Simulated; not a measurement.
## Defect calculation, host SrO

These are results of DFT PBE, scalar-relativistic, plane waves, PAW, not measurements. Settings: 420 eV cutoff, 2×2×2 k-mesh, shifted by half a step, Gaussian smearing of 0.01 eV, collinear spin in charge +1, -1 alone.

Host crystal, relaxed:

```
Sr O
1.0
     0.00000    2.59745    2.59745
     2.59745    0.00000    2.59745
     2.59745    2.59745    0.00000
Sr O
1 1
Direct
  0.50000 0.50000 0.50000
  0.00000 0.00000 0.00000
```

Supercell of 32 atoms, rows in host cell vectors: -3 1 1; 1 -3 1; 1 1 1. Atoms relax at the host's cell, keeping the symmetry that the supercell leaves at the site. The cell is small, so energies carry finite-size errors of tenths of an eV. The host's Kohn–Sham gap is 3.33 eV. Atoms are taken from and returned to the elements' standard states. Charged cells are corrected for image charges with the computed static dielectric tensor (mean 21.0) and aligned with the host's potential at far atoms (alignment terms reach 0.36 eV; the program doubts the alignment in some charges, where it is up to 0.31 eV). No band-filling term is added, and the Fermi level counts from the host's valence band top.

Starting moments were lost in some runs.

The defect is a foreign atom on an O site at (0.000, 0.000, 0.000) of the host cell.

```tsv
charge	E_f at the valence band top (eV)	over the neutral state (eV)	moment (μB)	largest move (Å)	atoms near the site
+1	3.56	-0.06	1.00	0.21	6 Sr at 2.81 Å
0	3.62	0.00	0.00	0.20	6 Sr at 2.79 Å
-1	7.18	3.57	0.50	0.20	6 Sr at 2.79 Å
```

Among the charges computed the stable one is +1 at the valence band top, changing to 0 at 0.06 eV. In charge -1 the extra carrier would gain by moving to a band edge of the host, so it isn't bound in the gap. In charge +1, -1 the cell has partly filled bands: a level of the defect may be part filled, the carrier may sit in the host's bands, or levels may cross between the k points, so transitions that involve it are doubtful. Fractional moments come from partly filled bands of the small cell.

Which element is it? Judge by the nearest distance in charge 0 and covalent radii.
A. Se
B. I
C. Y
D. Cr
E. Mo

A. The nearest neighbour is Sr at 2.79 Å, and the summed covalent radii with Sr are 3.34 Å for Cr, 3.34 Å for I, 3.49 Å for Mo, 3.15 Å for Se, 3.85 Å for Y, so Se fits best. Bonds can miss such sums by a tenth of an ångström or more.

Time and hardware: 7 of the runs behind this took 2.9 to 74 s of wall time each (median 32 s), on 1 to 4 threads of Arm Neoverse N1 (where recorded). Among them: PBE single point, 7.4 s on 4 threads; PBE relaxation (3 runs), 32 to 74 s each on 4 threads. Launch command of the longest: `dft run input.yaml --threads 4 --pin off --max-ram 6144MiB --backend cpu --events-out ev --progress --plain --runs-dir out`. The times give a sense of scale, and aren't a controlled comparison. Some machines were shared with other jobs. The program was a development build.
